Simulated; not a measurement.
**B$_{2}$W: strain and displacement**

```xyz
3
Lattice="3.0200 0.0000 0.0000 -1.5100 2.6154 0.0000 0.0000 0.0000 3.0500" Properties=species:S:1:pos:R:3 pbc="T T T"
B     0.0000    1.7436    1.5250
B     1.5100    0.8718    1.5250
W     0.0000    0.0000    0.0000
```

Atoms are numbered in the order listed.

The cell comes from COD entry 1510851, which wasn't checked; take it as a given geometry.

Spin–orbit coupling is left out, though it moves levels of the heavy atoms by tenths of an eV or more.

All numbers below come from DFT, LDA, PAW with the program's default frozen-core files, scalar-relativistic.

Numerical set-up: a Γ-centred 14×14×12 k mesh, Fermi–Dirac smearing of 0.05 eV, cutoff 420 eV, no spin polarisation; the PAW files were made with PBE, and the program remakes their frozen cores for this functional.

The unchanged cell is at 22.3 GPa.

In a metal, stresses and small energies carry noise from the k mesh.

x, y and z are the Cartesian axes of the cell as listed; fractional coordinates follow a strain, and an engineering shear is twice the off-diagonal strain component.

With equal xy, yz and zx engineering shear strains of -2 %: energy change +7.1 meV/atom; stress change (xx, yy, zz, yz, xz, xy) 0.65, 0.57, 0.56, 4.72, 4.75, 4.36 GPa, compression positive; change of the force on B2 (0.058, -0.002, 0.009) eV/Å.

(1) With this change (equal xy, yz and zx engineering shear strains of -1 %), what becomes of the energy and stress and forces?

With equal xy, yz and zx engineering shear strains of +1 %: energy change +1.6 meV/atom; stress change (xx, yy, zz, yz, xz, xy) 0.15, 0.13, 0.15, -2.08, -2.08, -1.91 GPa, compression positive; change of the force on B1 (0.015, 0.000, 0.000) eV/Å.

(2) With this change (equal xy, yz and zx engineering shear strains of +2 %), what becomes of the energy and stress and forces?

Answers

(1) Energy change +1.7 meV/atom; stress change (xx, yy, zz, yz, xz, xy) 0.17, 0.13, 0.15, 2.24, 2.24, 2.07 GPa, compression positive; change of the force on B2 (0.024, 0.000, 0.001) eV/Å.

(2) Energy change +6.3 meV/atom; stress change (xx, yy, zz, yz, xz, xy) 0.62, 0.61, 0.51, -4.04, -4.04, -3.67 GPa, compression positive; change of the force on B1 (0.024, 0.001, -0.007) eV/Å.

Timing: 5 timed runs behind this (inputs of 3 atoms) took 16 to 41 s of wall time each (median 22 s), on one thread of AMD EPYC 7R43 (Zen 3) or Arm Neoverse V1. Launch command: `dft run input.yaml --threads 1 --pin off --max-ram 4096MiB --backend cpu --events-out ev --progress --plain --runs-dir out`. The hosts were shared with other jobs. The program was a development build.
